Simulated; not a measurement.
**SiF4: F interstitial**

Aim: make a F interstitial in a supercell of 40 atoms of SiF4, relax it, in the charges 0, -1, and find its formation energy, moment and surroundings.

Computed with an electronic-structure code (DFT PBE, scalar-relativistic, plane waves, PAW, unless a step's input says otherwise).

3 further runs of the same task are left out: 3 set aside as unsound or not needed.

## 1. The structure to begin with

It takes space group I-43m (No. 217, cubic). The conventional cell has a = 5.788 Å, b = 5.788 Å, c = 5.788 Å, α = 90.00°, β = 90.00°, γ = 90.00°. Si (site symmetry -43m) is surrounded by 4 F at 1.58 Å. F (site symmetry 3m) has 1 Si at 1.58 Å as nearest neighbours.

As a file:

```xyz
5
Lattice="-2.8942 2.8942 2.8942 2.8942 -2.8942 2.8942 2.8942 2.8942 -2.8942" Properties=species:S:1:pos:R:3 pbc="T T T"
Si    0.0000    0.0000    0.0000
F     1.9837   -1.9837    1.9837
F     0.9105    0.9105    0.9105
F     1.9837    1.9837   -1.9837
F    -1.9837    1.9837    1.9837
```

It goes back to an entry of the Materials Project, which need not be the stable form.

It is the result of an earlier relaxation at this level (volume 19.39 Å³/atom; gap on the mesh: 7.82 eV).

The host's static dielectric tensor, from an earlier linear-response run, has a mean of 2.00.

The perfect supercell (rows 0 0 -2; 0 -2 0; -2 0 0 in vectors of this cell) was computed beforehand with the same settings: E(σ→0) = -30991.5380 eV for 40 atoms, gap 8.23 eV on its own mesh.

## 2. Making the defect

The extra atom is put at (0.750, 0.750, 0.000) of the supercell, the middle of a void of radius 2.36 Å. The other atoms start on their ideal sites. Its neighbours are 4 F at 2.37 Å.

## 3. Relaxing the defect, charge 0

Input file input.yaml:

```yaml
crystal:
  lattice:
    - [-5.788424353, -5.788424353, 5.788424353]
    - [-5.788424353, 5.788424353, -5.788424353]
    - [5.788424353, -5.788424353, -5.788424353]
  atoms:
    - { symbol: Si, position: [0.5, 0.5, 0.5] }
    - { symbol: Si, position: [0.0, 0.5, 0.5] }
    - { symbol: Si, position: [0.5, 0.0, 0.5] }
    - { symbol: Si, position: [0.0, 0.0, 0.5] }
    - { symbol: Si, position: [0.5, 0.5, 0.0] }
    - { symbol: Si, position: [0.0, 0.5, 0.0] }
    - { symbol: Si, position: [0.5, 0.0, 0.0] }
    - { symbol: Si, position: [0.0, 0.0, 0.0] }
    - { symbol: F, position: [0.5, 0.1573015012, 0.5] }
    - { symbol: F, position: [0.0, 0.1573015012, 0.5] }
    - { symbol: F, position: [0.5, 0.6573015012, 0.5] }
    - { symbol: F, position: [0.0, 0.6573015012, 0.5] }
    - { symbol: F, position: [0.5, 0.1573015012, 0.0] }
    - { symbol: F, position: [0.0, 0.1573015012, 0.0] }
    - { symbol: F, position: [0.5, 0.6573015012, 0.0], spin: 0.2 }
    - { symbol: F, position: [0.0, 0.6573015012, 0.0] }
    - { symbol: F, position: [0.3426984988, 0.3426984988, 0.3426984988] }
    - { symbol: F, position: [0.8426984988, 0.3426984988, 0.3426984988] }
    - { symbol: F, position: [0.3426984988, 0.8426984988, 0.3426984988] }
    - { symbol: F, position: [0.8426984988, 0.8426984988, 0.3426984988] }
    - { symbol: F, position: [0.3426984988, 0.3426984988, 0.8426984988] }
    - { symbol: F, position: [0.8426984988, 0.3426984988, 0.8426984988] }
    - { symbol: F, position: [0.3426984988, 0.8426984988, 0.8426984988] }
    - { symbol: F, position: [0.8426984988, 0.8426984988, 0.8426984988], spin: 0.2 }
    - { symbol: F, position: [0.1573015012, 0.5, 0.5] }
    - { symbol: F, position: [0.6573015012, 0.5, 0.5] }
    - { symbol: F, position: [0.1573015012, 0.0, 0.5] }
    - { symbol: F, position: [0.6573015012, 0.0, 0.5] }
    - { symbol: F, position: [0.1573015012, 0.5, 0.0] }
    - { symbol: F, position: [0.6573015012, 0.5, 0.0], spin: 0.2 }
    - { symbol: F, position: [0.1573015012, 0.0, 0.0] }
    - { symbol: F, position: [0.6573015012, 0.0, 0.0] }
    - { symbol: F, position: [0.5, 0.5, 0.1573015012] }
    - { symbol: F, position: [0.0, 0.5, 0.1573015012] }
    - { symbol: F, position: [0.5, 0.0, 0.1573015012] }
    - { symbol: F, position: [0.0, 0.0, 0.1573015012], spin: 0.2 }
    - { symbol: F, position: [0.5, 0.5, 0.6573015012] }
    - { symbol: F, position: [0.0, 0.5, 0.6573015012] }
    - { symbol: F, position: [0.5, 0.0, 0.6573015012] }
    - { symbol: F, position: [0.0, 0.0, 0.6573015012] }
    - { symbol: F, position: [0.75, 0.75, 0.0], spin: 0.2 }
  host:
    lattice:
      - [-2.8942121765, 2.8942121765, 2.8942121765]
      - [2.8942121765, -2.8942121765, 2.8942121765]
      - [2.8942121765, 2.8942121765, -2.8942121765]
    atoms:
      - { symbol: Si, position: [0.0, 0.0, 0.0] }
      - { symbol: F, position: [0.0, 0.6853969975, 0.0] }
      - { symbol: F, position: [0.3146030025, 0.3146030025, 0.3146030025] }
      - { symbol: F, position: [0.0, 0.0, 0.6853969975] }
      - { symbol: F, position: [0.6853969975, 0.0, 0.0] }
basis:
  ecutwfc: 420
  xc_grid: 2
kpoints:
  mp_grid: { grid: [2, 2, 2], shift: [0.5, 0.5, 0.5] }
hamiltonian:
  xc: pbe
scf:
  occupations: { method: gaussian, width: 0.01 }
output:
  forces: true
  stress: false
  eigenvalues: true
  populations: true
  charged_corrections:
    defect_position: [0.75, 0.75, 0.0]
    epsilon: [[2.0026, 0.0, 0.0], [0.0, 2.0026, 0.0], [0.0, 0.0, 2.0026]]
magnetization:
  spin_polarized: true
relax:
  adjacent_minimum: "off"
  f_tol: 0.025
  max_steps: 45
```

Command:

```console
dft run input.yaml --threads 4 --pin off --max-ram 6144MiB --backend cpu --events-out ev --progress --plain --runs-dir out
```

The log of the run (excerpt; [...] marks lines left out):

```text
Warning: RAYON_NUM_THREADS=4 ignored (pool sized by the plan → 4); use --threads N
[...]
Pseudopotentials: kind: paw
Pseudopotential: Si, paw, valence charge 4, recommended cutoff 420 eV (normal), Si.paw
Pseudopotential: F, paw, valence charge 7, recommended cutoff 420 eV (normal), F.paw
Functional definition: PBE
[...]
Crystal: 41 atoms, lattice volume = 775.784 Å³
Basis set: ecut = 420 eV, 15299 PW (Γ), exchange–correlation on 144×144×144 points (8 copies of the dense FFT grid, shifted against one another)
Bands: 173, of which v1, the nominal top of the filled ones, is band 132 counted from 1 (131 counted from 0)
Symmetry: 8 space group operations
Space group: I-42m (ITA 121), of the structure as read, at distance tolerance 9.2e-5 Å
Magnetic group: BNS 121.327 (UNI 987), of the structure as read, at distance tolerance 9.2e-5 Å
k-points: 3 of 8 (time reversal used)
[...]
Starting moments: Σ|m| = 1 μB on 5 of 41 sites
[...]
SCF iter   1: F=—  HF=-31800.436237 eV  |F-HF|=—  |Δ(HF+E_count)|=         —  Δρ=4.05e-2 (↑3.14e-2 ↓4.05e-2)  dr2=2.24e1  dr2_m=1.57e0  M=1.000 μB ∫|m|=1.109 μB  β_m=0.30  ethr=3.10e-3  ⟨swp⟩=6.0  Hψ=4108  notcnv=0  defer=170
[...]
spin=Collinear: Resta preconditioning applied to the charge; magnetization (m = ρ↑ − ρ↓) channel mixes plain (no charge-response kernel on spin).
[...]
spin-set hold released at iteration 7 (site moments contracting): the magnetisation degrees of freedom join the quasi-Newton model from the next iteration; the mixer history was flushed
[...]
relax step   1: F+E_penalty+E_count = -31795.73852964 eV  Δ(F+E_penalty+E_count) = +0.000e0 eV  max|allowed force component| = 2.714e-1 eV/Å  Δτ_max = 0.0000 Å  (12 SCF iters, dr2 threshold 1.56e-5 eV, accepted)
[...]
relax step   2: F+E_penalty+E_count = -31795.88014338 eV  Δ(F+E_penalty+E_count) = -1.416e-1 eV  max|allowed force component| = 1.547e-1 eV/Å  Δτ_max = 0.1925 Å  (7 SCF iters, dr2 threshold 4.60e-6 eV, accepted)
[...]
spin=Collinear: Resta preconditioning applied to the charge; magnetization (m = ρ↑ − ρ↓) channel mixes plain (no charge-response kernel on spin).
SCF iter   2: F=—  HF=-31795.702166 eV  |F-HF|=—  |Δ(HF+E_count)|=   1.32e-2  Δρ=5.05e-3 (↑5.05e-3 ↓5.05e-3)  dr2=1.87e-1  dr2_m=4.74e-3  M=1.000 μB ∫|m|=1.074 μB  β_m=0.65  ethr=1.40e-4  ⟨swp⟩=1.8  Hψ=1218  notcnv=0  defer=206
```

## 4. The log goes on: F interstitial, charge +0, atoms relaxed at the host's cell

The log, continued (excerpt; [...] marks lines left out):

```text
SCF iter   3: F=—  HF=-31795.730199 eV  |F-HF|=—  |Δ(HF+E_count)|=   2.80e-2  Δρ=7.82e-4 (↑7.66e-4 ↓7.82e-4)  dr2=1.08e-2  dr2_m=5.22e-5  M=1.000 μB ∫|m|=1.069 μB  β_m=0.56  ethr=7.10e-5  ⟨swp⟩=2.0  Hψ=1466  notcnv=0  defer=206
[...]
relax step   3: F+E_penalty+E_count = -31795.72741344 eV  Δ(F+E_penalty+E_count) = +1.527e-1 eV  max|allowed force component| = 1.234e0 eV/Å  Δτ_max = 0.1276 Å  (10 SCF iters, dr2 threshold 1.50e-6 eV, rejected (line search))
[...]
relax step   6: F+E_penalty+E_count = -31795.91726765 eV  Δ(F+E_penalty+E_count) = -4.172e-3 eV  max|allowed force component| = 2.069e-2 eV/Å  Δτ_max = 0.0835 Å  (8 SCF iters, accepted)
[...]
relax step   7: F+E_penalty+E_count = -31795.91797628 eV  Δ(F+E_penalty+E_count) = -7.086e-4 eV  max|allowed force component| = 9.748e-3 eV/Å  Δτ_max = 0.0276 Å  (8 SCF iters, accepted)
SCF converged after 8 iterations
Magnetization: 1.0000 μB (132.0000 up, 131.0000 down)
Absolute magnetization: 1.0706 μB (∫|ρ↑−ρ↓|, with the PAW one-centre terms)
Spin contamination: 0.0015 ħ² per cell (⟨S²⟩ above its minimum at these occupations)
[...]
Free energy (F): -31795.917976 eV
[...]
E sigma→0 (E₀):  -31795.917976 eV
Fermi energy:    -3.192519 eV
[...]
--- Forces (eV/Å), atoms counted from 1 ---
  atom   1  Si     0.00021658     0.00436758     0.00436758
  atom   2  Si     0.00000000     0.00000000    -0.00000000
  atom   3  Si     0.00000000     0.00000000    -0.00000000
  atom   4  Si     0.00021658    -0.00436758    -0.00436758
  atom   5  Si     0.00717294     0.00000000     0.00000000
  atom   6  Si    -0.00021658    -0.00436758     0.00436758
  atom   7  Si    -0.00021658     0.00436758    -0.00436758
  atom   8  Si    -0.00717294    -0.00000000     0.00000000
[...]
--- Band table (eV; the first three rows and the last of 6) ---
[...]
```

## 5. The log goes on: F interstitial, charge +0, atoms relaxed at the host's cell

Output, continued (excerpt; [...] marks lines left out):

```text
[...]
--- Relaxed structure (7 steps of the walk, 6 accepted, 0 SCFs on fresh bases) ---
  F+E_penalty+E_count = -31795.91797628 eV   max|allowed force component| = 9.748e-3 eV/Å
  atoms:
    - { symbol: Si, position: [0.49624032465514173, 0.49624032465514173, 0.513079995780619] }
    - { symbol: Si, position: [-5.395875448714723e-19, 0.5, 0.5] }
    - { symbol: Si, position: [0.5, -4.0070756718839327e-19, 0.5] }
    - { symbol: Si, position: [-0.016839671125477323, -0.016839671125477323, 0.4869200042193809] }
    - { symbol: Si, position: [0.4732052054175907, 0.4732052054175907, -2.046652302697769e-19] }
    - { symbol: Si, position: [0.003759675344858271, 0.5168396711254772, 0.0] }
    - { symbol: Si, position: [0.5168396711254772, 0.003759675344858271, 0.0] }
    - { symbol: Si, position: [0.026794794582409274, 0.026794794582409274, -2.0466523026977734e-19] }
[...]
    13      F      7.4430     0.0002
    14      F      7.4319     0.0192
    15      F      7.4447     0.0004
    16      F      7.4450     0.0002
    17      F      7.4448     0.0000
    18      F      7.4448     0.0000
    19      F      7.4447     0.0004
    20      F      7.4430     0.0002
    21      F      7.4457     0.0000
    22      F      7.4457     0.0000
    23      F      7.4319     0.0192
    24      F      7.4448     0.0000
    25      F      7.4457     0.0000
    26      F      7.4457     0.0000
    27      F      7.4448     0.0000
    28      F      7.4450     0.0002
    29      F      7.4319     0.0192
    30      F      7.4430     0.0002
    31      F      7.4447     0.0004
    32      F      7.4430     0.0002
    33      F      7.4457     0.0000
    34      F      7.4457     0.0000
    35      F      7.4319     0.0192
    36      F      7.4447     0.0004
    37      F      7.4448     0.0000
    38      F      7.4448     0.0000
    39      F      7.4450     0.0002
    40      F      7.0558     0.9242
  spilling = 0.009218 (of n_electrons = 263.000000)
```

Run time: 2.7 min. Hardware: 4 threads of an x86-64 CPU, shared host; peak memory 2.8 GiB.

The steps of the relaxation:

```csv
step,energy from step 1 (eV/cell),largest force component (eV/Å)
1,0.0000,0.2714
2,-0.1416,0.1547
3x,0.0111,1.2338
4,-0.1615,0.0435
5,-0.1746,0.0353
6,-0.1787,0.0207
7,-0.1794,0.0097
```

Step 1 is the start. 1 step was tried and not accepted (marked x).

The largest move, 0.31 Å, is shared by several atoms, Si8 among them.

Total moment 1.00 μB. The largest moments inside atomic spheres (μB): F41 (0.90).

## 6. Charge state -1


Input file input.yaml:

```yaml
crystal:
  lattice:
    - [-5.788424353, -5.788424353, 5.788424353]
    - [-5.788424353, 5.788424353, -5.788424353]
    - [5.788424353, -5.788424353, -5.788424353]
  atoms:
    - { symbol: Si, position: [0.4962403247, 0.4962403247, 0.5130799958] }
    - { symbol: Si, position: [0.0, 0.5, 0.5] }
    - { symbol: Si, position: [0.5, 0.0, 0.5] }
    - { symbol: Si, position: [-0.0168396711, -0.0168396711, 0.4869200042] }
    - { symbol: Si, position: [0.4732052054, 0.4732052054, 0.0] }
    - { symbol: Si, position: [0.0037596753, 0.5168396711, 0.0] }
    - { symbol: Si, position: [0.5168396711, 0.0037596753, 0.0] }
    - { symbol: Si, position: [0.0267947946, 0.0267947946, 0.0] }
    - { symbol: F, position: [0.4930750023, 0.1499181925, 0.4860267657] }
    - { symbol: F, position: [-0.022643666, 0.1343688264, 0.4752324957] }
    - { symbol: F, position: [0.5021238383, 0.6591363307, 0.5247675043] }
    - { symbol: F, position: [0.0070482366, 0.6638914268, 0.5139732343] }
    - { symbol: F, position: [0.4994614269, 0.154402899, 0.0] }
    - { symbol: F, position: [0.0257681203, 0.1835983412, 0.0] }
    - { symbol: F, position: [0.4736267326, 0.630837657, 0.0] }
    - { symbol: F, position: [0.0224107687, 0.6793296433, 0.0] }
    - { symbol: F, position: [0.345597101, 0.345597101, 0.3450585279] }
    - { symbol: F, position: [0.8361085732, 0.3500818075, 0.3431568098] }
    - { symbol: F, position: [0.3500818075, 0.8361085732, 0.3431568098] }
    - { symbol: F, position: [0.8206703567, 0.8206703567, 0.3430811254] }
    - { symbol: F, position: [0.3164016588, 0.3164016588, 0.8421697791] }
    - { symbol: F, position: [0.8408636693, 0.3656311736, 0.8429875076] }
    - { symbol: F, position: [0.3656311736, 0.8408636693, 0.8429875076] }
    - { symbol: F, position: [0.869162343, 0.869162343, 0.8427890756] }
    - { symbol: F, position: [0.1499181925, 0.4930750023, 0.4860267657] }
    - { symbol: F, position: [0.6591363307, 0.5021238383, 0.5247675043] }
    - { symbol: F, position: [0.1343688264, -0.022643666, 0.4752324957] }
    - { symbol: F, position: [0.6638914268, 0.0070482366, 0.5139732343] }
    - { symbol: F, position: [0.154402899, 0.4994614269, 0.0] }
    - { symbol: F, position: [0.630837657, 0.4736267326, 0.0] }
    - { symbol: F, position: [0.1835983412, 0.0257681203, 0.0] }
    - { symbol: F, position: [0.6793296433, 0.0224107687, 0.0] }
    - { symbol: F, position: [0.4742318797, 0.4742318797, 0.1578302209] }
    - { symbol: F, position: [-0.0021238383, 0.522643666, 0.1570124924] }
    - { symbol: F, position: [0.522643666, -0.0021238383, 0.1570124924] }
    - { symbol: F, position: [0.0263732674, 0.0263732674, 0.1572109244] }
    - { symbol: F, position: [0.4775892313, 0.4775892313, 0.6569188746] }
    - { symbol: F, position: [0.0069249977, 0.4929517634, 0.6568431902] }
    - { symbol: F, position: [0.4929517634, 0.0069249977, 0.6568431902] }
    - { symbol: F, position: [0.0005385731, 0.0005385731, 0.6549414721] }
    - { symbol: F, position: [0.75, 0.75, 0.0] }
  host:
    lattice:
      - [-2.8942121765, 2.8942121765, 2.8942121765]
      - [2.8942121765, -2.8942121765, 2.8942121765]
      - [2.8942121765, 2.8942121765, -2.8942121765]
    atoms:
      - { symbol: Si, position: [0.0, 0.0, 0.0] }
      - { symbol: F, position: [0.0, 0.6853969975, 0.0] }
      - { symbol: F, position: [0.3146030025, 0.3146030025, 0.3146030025] }
      - { symbol: F, position: [0.0, 0.0, 0.6853969975] }
      - { symbol: F, position: [0.6853969975, 0.0, 0.0] }
total_charge: -1
basis:
  ecutwfc: 420
  xc_grid: 2
kpoints:
  mp_grid: { grid: [2, 2, 2], shift: [0.5, 0.5, 0.5] }
hamiltonian:
  xc: pbe
scf:
  occupations: { method: gaussian, width: 0.01 }
output:
  forces: true
  stress: false
  eigenvalues: true
  charged_corrections:
    defect_position: [0.75, 0.75, 0.0]
    epsilon: [[2.0026, 0.0, 0.0], [0.0, 2.0026, 0.0], [0.0, 0.0, 2.0026]]
relax:
  adjacent_minimum: "off"
  f_tol: 0.025
  max_steps: 45
```

Command:

```console
dft run input.yaml --threads 4 --pin off --max-ram 6144MiB --backend cpu --events-out ev --progress --plain --runs-dir out
```

The log of the run (excerpt; [...] marks lines left out):

```text
Warning: RAYON_NUM_THREADS=4 ignored (pool sized by the plan → 4); use --threads N
[...]
Pseudopotentials: kind: paw
Pseudopotential: Si, paw, valence charge 4, recommended cutoff 420 eV (normal), Si.paw
Pseudopotential: F, paw, valence charge 7, recommended cutoff 420 eV (normal), F.paw
Functional definition: PBE
[...]
Crystal: 41 atoms, lattice volume = 775.784 Å³
Basis set: ecut = 420 eV, 15299 PW (Γ), exchange–correlation on 144×144×144 points (8 copies of the dense FFT grid, shifted against one another)
Bands: 173, of which v1, the nominal top of the filled ones, is band 132 counted from 1 (131 counted from 0)
Symmetry: 8 space group operations
Space group: I-42m (ITA 121), of the structure as read, at distance tolerance 9.2e-5 Å
k-points: 3 of 8 (time reversal used)
[...]
relax step   9: F+E_penalty+E_count = -31796.74809645 eV  Δ(F+E_penalty+E_count) = -2.479e-3 eV  max|allowed force component| = 8.668e-2 eV/Å  Δτ_max = 0.0326 Å  (7 SCF iters, accepted)
[...]
relax step  10: F+E_penalty+E_count = -31796.74921848 eV  Δ(F+E_penalty+E_count) = -1.122e-3 eV  max|allowed force component| = 2.469e-2 eV/Å  Δτ_max = 0.0195 Å  (7 SCF iters, accepted)
SCF converged after 7 iterations
Free energy (F): -31796.749218 eV
[...]
E sigma→0 (E₀):  -31796.749218 eV
Fermi energy:    2.230713 eV
[...]
--- Forces (eV/Å), atoms counted from 1 ---
  atom   1  Si    -0.00463037     0.01282934     0.01282934
  atom   2  Si     0.00000000    -0.00000000     0.00000000
  atom   3  Si     0.00000000     0.00000000     0.00000000
  atom   4  Si    -0.00463037    -0.01282934    -0.01282934
  atom   5  Si    -0.02469309    -0.00000000     0.00000000
  atom   6  Si     0.00463037    -0.01282934     0.01282934
  atom   7  Si     0.00463037     0.01282934    -0.01282934
  atom   8  Si     0.02469309     0.00000000     0.00000000
[...]
```

(Part 1 of 2 ends here.)
